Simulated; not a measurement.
# Rb2ThF6 (database structure): how the settings move a single-point run

Question: which choices in the input matter for Rb2ThF6 (database structure)?

Program: an electronic-structure code. Level of theory: reference: DFT r2SCAN, plane waves, PAW, scalar-relativistic, no spin polarisation. These are calculated values, not measurements.

1 further run of the same task is left out (set aside as unsound or not needed).

## Step 1: The system as given

It takes space group P-62m (No. 189, hexagonal). The conventional cell has a = 6.883 Å, b = 6.883 Å, c = 3.849 Å, α = 90.00°, β = 90.00°, γ = 120.00°. Around F (site symmetry m2m) lie 2 Th at 2.45 Å and 2 Rb at 2.77 Å. Around Rb (site symmetry -6) lie 9 F at 2.77 to 2.93 Å. F (site symmetry m2m) is surrounded by 1 Th at 2.48 Å and 4 Rb at 2.93 Å. Around Th (site symmetry -62m) lie 9 F at 2.45 to 2.48 Å.

Structure file:

```cif
data_structure
_symmetry_space_group_name_H-M 'P 1'
_symmetry_Int_Tables_number 1
_cell_length_a 6.8833
_cell_length_b 6.8833
_cell_length_c 3.8486
_cell_angle_alpha 90.000
_cell_angle_beta 90.000
_cell_angle_gamma 60.000
_cell_volume 157.92
loop_
_atom_site_label
_atom_site_type_symbol
_atom_site_fract_x
_atom_site_fract_y
_atom_site_fract_z
_atom_site_occupancy
F1 F 0.22000 0.78000 0.50000 1
F2 F 0.78000 0.00000 0.50000 1
F3 F 0.00000 0.22000 0.50000 1
Rb1 Rb 0.33330 0.33340 0.50000 1
Rb2 Rb 0.66670 0.66660 0.50000 1
F4 F 0.64000 0.36000 0.00000 1
F5 F 0.36000 0.00000 0.00000 1
F6 F 0.00000 0.64000 0.00000 1
Th1 Th 0.00000 0.00000 0.00000 1
```

## Step 2: Baseline

Contents of input.yaml:

```yaml
crystal:
  lattice:
    - [3.441675, 5.961152, 0.0]
    - [-3.441675, 5.961152, 0.0]
    - [0.0, 0.0, 3.848647]
  atoms:
    - { symbol: F, position: [0.22, 0.78, 0.5] }
    - { symbol: F, position: [0.78, 0.0, 0.5] }
    - { symbol: F, position: [0.0, 0.22, 0.5] }
    - { symbol: Rb, position: [0.3333, 0.3334, 0.5] }
    - { symbol: Rb, position: [0.6667, 0.6666, 0.5] }
    - { symbol: F, position: [0.64, 0.36, 0.0] }
    - { symbol: F, position: [0.36, 0.0, 0.0] }
    - { symbol: F, position: [0.0, 0.64, 0.0] }
    - { symbol: Th, position: [0.0, 0.0, 0.0] }
  symmetry: { tolerance: 0.0003 }
kpoints:
  mp_grid: { grid: [3, 3, 5], shift: [0, 0, 0] }
magnetization:
  spin_polarized: false
scf:
  occupations: { method: gaussian, width: 0.012 }
hamiltonian:
  pseudopotentials: { kind: paw }
  xc: r2scan
basis:
  ecutwfc: 500
output:
  forces: true
  stress: true
  eigenvalues: true
```

Started as:

```bash
> dft run input.yaml --threads 1 --pin off --max-ram 2560MiB --backend cpu --events-out ev --progress --plain --runs-dir out
```

Output, cut to the lines that bear on the results:

```text
Warning: the atoms were moved onto the symmetric positions of the space group found under crystal.symmetry.tolerance 3.0e-4 (fractional; no operation is sought that the atoms, as they stand in a round, miss by more than twice it, and no atom is moved by as much as it), and the run uses [...]
Warning: RAYON_NUM_THREADS=1 ignored (pool sized by the plan → 1); use --threads N
[...]
Pseudopotentials: kind: paw
Pseudopotential: F, paw, valence charge 7, recommended cutoff 500 eV (meta_gga), F.paw
Pseudopotential: Rb, paw, valence charge 9, recommended cutoff 500 eV (meta_gga), Rb.paw
Pseudopotential: Th, paw, valence charge 12, recommended cutoff 500 eV (meta_gga), Th.paw
Functional definition: r2SCAN
[...]
Crystal: 9 atoms, lattice volume = 157.920 Å³
Basis set: ecut = 500 eV, 3999 PW (Γ), exchange–correlation on 216×216×120 points (64 copies of the dense FFT grid, shifted against one another)
Bands: 45, of which v1, the nominal top of the filled ones, is band 36 counted from 1 (35 counted from 0)
Symmetry: 12 space group operations
Space group: P-62m (ITA 189), of the structure as read, at distance tolerance 1.6e-3 Å
k-points: 9 of 45 (time reversal used)
[...]
SCF iter   1: F=—  HF=-24676.027969 eV  |F-HF|=—  |Δ(HF+E_count)|=         —  Δρ=1.08e-2  dr2=2.34e-1  dr2_τ=2.00e-1  ethr=1.77e-3  ⟨swp⟩=8.1  Hψ=1760  notcnv=0
[...]
SCF iter   8: F=-24676.129627 eV  HF=-24676.129627 eV  |F-HF|=4.55e-9  |Δ(HF+E_count)|=   6.22e-8  Δρ=2.86e-6  dr2=1.39e-8  dr2_τ=5.85e-10  ethr=1.39e-10  ⟨swp⟩=9.2  Hψ=1816  notcnv=0
[...]
SCF converged after 8 iterations
Free energy (F): -24676.129627 eV
[...]
E sigma→0 (E₀):  -24676.129627 eV
Fermi energy:    5.940555 eV
[...]
--- Forces (eV/Å), atoms counted from 1 ---
  atom   1  F     -0.49437536     0.00000000     0.00000000
  atom   2  F      0.24718768     0.42814162     0.00000000
  atom   3  F      0.24718768    -0.42814162    -0.00000000
  atom   4  Rb     0.00000000    -0.00000000    -0.00000000
  atom   5  Rb     0.00000000     0.00000000     0.00000000
  atom   6  F      1.34987138     0.00000000    -0.00000000
  atom   7  F     -0.67493569    -1.16902290    -0.00000000
  atom   8  F     -0.67493569     1.16902290     0.00000000
[...]
--- Stress (GPa, compression-positive) ---
       -5.260382      -0.000000       0.000000
        0.000000      -5.260382      -0.000000
        0.000000      -0.000000      -3.709180
  P = ⅓ Tr σ = -4.7433 GPa (-47.433 kbar)
--- Band table (eV; the first three rows and the last of 9) ---
[...]
```

Wall time 15 s (1 thread of Intel Xeon Platinum 8259CL at 2.50GHz (Skylake/Cascade Lake), shared host); peak memory 0.77 GiB.

## Step 3: Changed: xc pbesol

input.yaml, as its differences from that of step 2:

```diff
@@ -24,3 +24,3 @@
   pseudopotentials: { kind: paw }
-  xc: r2scan
+  xc: pbesol
 basis:
@@ -31 +31,5 @@
   eigenvalues: true
+  write_density: true
+  write_potential: true
+  elf: true
+  volumetric_format: npy
```

Started as:

```bash
> dft run input.yaml --threads 1 --pin off --max-ram 2560MiB --backend cpu --events-out ev --progress --plain --runs-dir out
```

Output, cut to the lines that bear on the results:

```text
Warning: the atoms were moved onto the symmetric positions of the space group found under crystal.symmetry.tolerance 3.0e-4 (fractional; no operation is sought that the atoms, as they stand in a round, miss by more than twice it, and no atom is moved by as much as it), and the run uses [...]
Warning: RAYON_NUM_THREADS=1 ignored (pool sized by the plan → 1); use --threads N
[...]
Pseudopotentials: kind: paw
Pseudopotential: F, paw, valence charge 7, recommended cutoff 420 eV (normal), F.paw
Pseudopotential: Rb, paw, valence charge 9, recommended cutoff 420 eV (normal), Rb.paw
Pseudopotential: Th, paw, valence charge 12, recommended cutoff 420 eV (normal), Th.paw
Functional definition: PBEsol
[...]
Crystal: 9 atoms, lattice volume = 157.920 Å³
Basis set: ecut = 500 eV, 3999 PW (Γ), exchange–correlation on 108×108×60 points (8 copies of the dense FFT grid, shifted against one another)
Bands: 45, of which v1, the nominal top of the filled ones, is band 36 counted from 1 (35 counted from 0)
Symmetry: 12 space group operations
[...]
SCF iter   1: F=—  HF=-24307.907063 eV  |F-HF|=—  |Δ(HF+E_count)|=         —  Δρ=1.34e-2  dr2=2.00e-1  ethr=1.77e-3  ⟨swp⟩=7.7  Hψ=1741  notcnv=0
[...]
SCF iter   8: F=-24307.860868 eV  HF=-24307.860868 eV  |F-HF|=8.21e-9  |Δ(HF+E_count)|=   1.63e-7  Δρ=1.43e-6  dr2=3.30e-9  ethr=1.39e-10  ⟨swp⟩=9.8  Hψ=2697  notcnv=0
[...]
SCF converged after 8 iterations
Free energy (F): -24307.860868 eV
[...]
E sigma→0 (E₀):  -24307.860868 eV
Fermi energy:    6.029410 eV
[...]
--- Forces (eV/Å), atoms counted from 1 ---
  atom   1  F     -0.57531672     0.00000000     0.00000000
  atom   2  F      0.28765836     0.49823890     0.00000000
  atom   3  F      0.28765836    -0.49823890    -0.00000000
  atom   4  Rb     0.00000000    -0.00000000    -0.00000000
  atom   5  Rb     0.00000000     0.00000000     0.00000000
  atom   6  F      1.41578598     0.00000000    -0.00000000
  atom   7  F     -0.70789299    -1.22610662    -0.00000000
  atom   8  F     -0.70789299     1.22610662     0.00000000
[...]
--- Stress (GPa, compression-positive) ---
       -6.045265       0.000000       0.000000
        0.000000      -6.045265      -0.000000
        0.000000      -0.000000      -4.896525
  P = ⅓ Tr σ = -5.6624 GPa (-56.624 kbar)
--- Band table (eV; the first three rows and the last of 9) ---
[...]
```

Run time: 11 s. Hardware: 1 thread of Intel Xeon Platinum 8259CL at 2.50GHz (Skylake/Cascade Lake), shared host; peak memory 0.49 GiB.

Total energies don't compare across a change of functional; the pressure goes from -4.7 to -5.7 GPa, the gap on the mesh goes from 6.21 to 5.54 eV and the largest force goes from 1.35 to 1.42 eV/Å. At this fixed cell a lower pressure means that this functional prefers a smaller volume than the reference.

## Step 4: Changing settings: mp_grid.grid [4, 4, 8], dr2_threshold 1.0e-08, xc pbesol

input.yaml, as its differences from that of step 2:

```diff
@@ -17,3 +17,3 @@
 kpoints:
-  mp_grid: { grid: [3, 3, 5], shift: [0, 0, 0] }
+  mp_grid: { grid: [4, 4, 8], shift: [0, 0, 0] }
 magnetization:
@@ -22,5 +22,6 @@
   occupations: { method: gaussian, width: 0.012 }
+  convergence: { dr2_threshold: 1.0e-08 }
 hamiltonian:
   pseudopotentials: { kind: paw }
-  xc: r2scan
+  xc: pbesol
 basis:
```

Started as:

```bash
> dft run input.yaml --threads 1 --pin off --max-ram 2560MiB --backend cpu --events-out ev --progress --plain --runs-dir out
```

Output, cut to the lines that bear on the results:

```text
Warning: the atoms were moved onto the symmetric positions of the space group found under crystal.symmetry.tolerance 3.0e-4 (fractional; no operation is sought that the atoms, as they stand in a round, miss by more than twice it, and no atom is moved by as much as it), and the run uses [...]
Warning: output.stress: scf.convergence.dr2_threshold = 1e-8 eV is looser than the 9e-10 eV advised for a printed stress (1e-10 eV for each atom of the cell: 9). What an SCF threshold leaves in a stress goes as its square root, and in the free energy as the threshold itself, and one [...]
Warning: RAYON_NUM_THREADS=1 ignored (pool sized by the plan → 1); use --threads N
[...]
Pseudopotentials: kind: paw
Pseudopotential: F, paw, valence charge 7, recommended cutoff 420 eV (normal), F.paw
Pseudopotential: Rb, paw, valence charge 9, recommended cutoff 420 eV (normal), Rb.paw
Pseudopotential: Th, paw, valence charge 12, recommended cutoff 420 eV (normal), Th.paw
Functional definition: PBEsol
[...]
Crystal: 9 atoms, lattice volume = 157.920 Å³
[...]
Space group: P-62m (ITA 189), of the structure as read, at distance tolerance 1.6e-3 Å
k-points: 20 of 128 (time reversal used)
[...]
SCF iter   1: F=—  HF=-24307.907078 eV  |F-HF|=—  |Δ(HF+E_count)|=         —  Δρ=1.34e-2  dr2=2.00e-1  ethr=1.77e-3  ⟨swp⟩=7.7  Hψ=3853  notcnv=0
[...]
SCF iter   8: F=-24307.860869 eV  HF=-24307.860869 eV  |F-HF|=8.11e-9  |Δ(HF+E_count)|=   1.64e-7  Δρ=1.44e-6  dr2=3.40e-9  ethr=1.39e-11  ⟨swp⟩=8.8  Hψ=4188  notcnv=0
[...]
SCF converged after 8 iterations
Free energy (F): -24307.860869 eV
[...]
E sigma→0 (E₀):  -24307.860869 eV
Fermi energy:    6.016549 eV
[...]
--- Forces (eV/Å), atoms counted from 1 ---
  atom   1  F     -0.57532011     0.00000000     0.00000000
  atom   2  F      0.28766005     0.49824183     0.00000000
  atom   3  F      0.28766005    -0.49824183    -0.00000000
  atom   4  Rb    -0.00000000    -0.00000000     0.00000000
  atom   5  Rb     0.00000000     0.00000000     0.00000000
  atom   6  F      1.41578401     0.00000000    -0.00000000
  atom   7  F     -0.70789200    -1.22610492    -0.00000000
  atom   8  F     -0.70789200     1.22610492     0.00000000
[...]
--- Stress (GPa, compression-positive) ---
       -6.045142       0.000000       0.000000
        0.000000      -6.045142      -0.000000
        0.000000      -0.000000      -4.896501
  P = ⅓ Tr σ = -5.6623 GPa (-56.623 kbar)
--- Band table (eV; the first three rows and the last of 20) ---
[...]
```

It took 14 s on 1 thread of Intel Xeon Platinum 8259CL at 2.50GHz (Skylake/Cascade Lake), shared host; peak memory 0.53 GiB.

Total energies don't compare across a change of functional; the pressure goes from -4.7 to -5.7 GPa, the gap on the mesh goes from 6.21 to 5.51 eV and the largest force goes from 1.35 to 1.42 eV/Å. The k-point mesh changed too.

## Step 5: Variant: dispersion d4

input.yaml, as its differences from that of step 2:

```diff
@@ -25,2 +25,3 @@
   xc: r2scan
+  dispersion: d4
 basis:
@@ -31 +32,5 @@
   eigenvalues: true
+  write_density: true
+  write_potential: true
+  elf: true
+  volumetric_format: npy
```

Started as:

```bash
> dft run input.yaml --threads 1 --pin off --max-ram 2560MiB --backend cpu --events-out ev --progress --plain --runs-dir out
```

Output, cut to the lines that bear on the results:

```text
Warning: the atoms were moved onto the symmetric positions of the space group found under crystal.symmetry.tolerance 3.0e-4 (fractional; no operation is sought that the atoms, as they stand in a round, miss by more than twice it, and no atom is moved by as much as it), and the run uses [...]
Warning: RAYON_NUM_THREADS=1 ignored (pool sized by the plan → 1); use --threads N
[...]
Pseudopotentials: kind: paw
Pseudopotential: F, paw, valence charge 7, recommended cutoff 500 eV (meta_gga), F.paw
Pseudopotential: Rb, paw, valence charge 9, recommended cutoff 500 eV (meta_gga), Rb.paw
Pseudopotential: Th, paw, valence charge 12, recommended cutoff 500 eV (meta_gga), Th.paw
Functional definition: r2SCAN
[...]
Crystal: 9 atoms, lattice volume = 157.920 Å³
Basis set: ecut = 500 eV, 3999 PW (Γ), exchange–correlation on 216×216×120 points (64 copies of the dense FFT grid, shifted against one another)
Bands: 45, of which v1, the nominal top of the filled ones, is band 36 counted from 1 (35 counted from 0)
Symmetry: 12 space group operations
[...]
SCF iter   8: F=-24676.503249 eV  HF=-24676.503249 eV  |F-HF|=4.50e-9  |Δ(HF+E_count)|=   6.23e-8  Δρ=2.85e-6  dr2=1.39e-8  dr2_τ=5.86e-10  ethr=1.39e-10  ⟨swp⟩=14.1  Hψ=3124  notcnv=0
[...]
SCF converged after 8 iterations
Free energy (F): -24676.503249 eV
[...]
E sigma→0 (E₀):  -24676.503249 eV
Fermi energy:    5.940555 eV
[...]
--- Forces (eV/Å), atoms counted from 1 ---
  atom   1  F     -0.49333050     0.00000000     0.00000000
  atom   2  F      0.24666525     0.42723675     0.00000000
  atom   3  F      0.24666525    -0.42723675    -0.00000000
  atom   4  Rb     0.00000000    -0.00000000    -0.00000000
  atom   5  Rb     0.00000000     0.00000000     0.00000000
  atom   6  F      1.34937870     0.00000000    -0.00000000
  atom   7  F     -0.67468935    -1.16859623    -0.00000000
  atom   8  F     -0.67468935     1.16859623     0.00000000
[...]
--- Stress (GPa, compression-positive) ---
       -5.639690       0.000000       0.000000
        0.000000      -5.639690      -0.000000
        0.000000      -0.000000      -4.087899
  P = ⅓ Tr σ = -5.1224 GPa (-51.224 kbar)
--- Band table (eV; the first three rows and the last of 9) ---
[...]
```

Wall time 18 s (1 thread of Intel Xeon Platinum 8259CL at 2.50GHz (Skylake/Cascade Lake), shared host); peak memory 0.8 GiB.

The energy moves by -41.5 meV/atom, nearly all of it the dispersion term itself (-41.5 meV/atom); that offset belongs to the model and is no gain or loss of stability; the pressure goes from -4.7 to -5.1 GPa.

## Step 6: Comparison

| run | ending | energy change | pressure (GPa) | gap (eV) | force (eV/Å) | cycles | time |
| --- | --- | --- | --- | --- | --- | --- | --- |
| reference | converged | 0 | -4.7 | 6.21 | 1.35 | 8 | 15 s |
| 1: xc pbesol | converged | not comparable | -5.7 | 5.54 | 1.42 | 8 | 11 s |
| 2: mp_grid.grid [4, 4, 8], dr2_threshold 1.0e-08, xc pbesol | converged | not comparable | -5.7 | 5.51 | 1.42 | 8 | 14 s |
| 3: dispersion d4 | converged | -41.5 meV/atom (offset of the dispersion model) | -5.1 | 6.21 | 1.35 | 8 | 18 s |

Times don't compare one to one where runs were asked for different outputs or read a saved state (see the inputs); cycles may leave out searches for a lower state.

Residual by cycle in the longest SCF loop of each run; runs are numbered as in the table. The quantity is the density residual dr2, in eV.

| cycle | reference | run 1 | run 2 | run 3 |
| --- | --- | --- | --- | --- |
| 1 | 0.234 | 0.2 | 0.2 | 0.234 |
| 2 | 0.0188 | 0.0103 | 0.0103 | 0.0188 |
| 3 | 0.0038 | 0.001 | 0.001 | 0.0038 |
| 4 | 1.3e-4 | 1.3e-4 | 1.3e-4 | 1.3e-4 |
| 5 | 3.9e-5 | 1.1e-5 | 1.1e-5 | 3.9e-5 |
| 6 | 2.2e-6 | 8.2e-7 | 8.0e-7 | 2.2e-6 |
| 7 | 5.9e-7 | 1.4e-7 | 1.5e-7 | 5.9e-7 |
| 8 | 1.4e-8 | 3.3e-9 | 3.4e-9 | 1.4e-8 |

**Reading.** The pressure spans -5.7 to -4.7 GPa over the reference and the converged variants. The gap spans 5.51 to 6.21 eV over the reference and the converged variants (gaps read on unlike meshes, which can miss the band edges). The gap of the reference lacks spin-orbit coupling, though the cell holds Th.

The reference is no final answer either: spin-orbit coupling, which can shrink the gap with elements this heavy, is left out.

These are semilocal Kohn-Sham gaps, which aren't the measured quantity. Such gaps usually fall short of the measured ones.
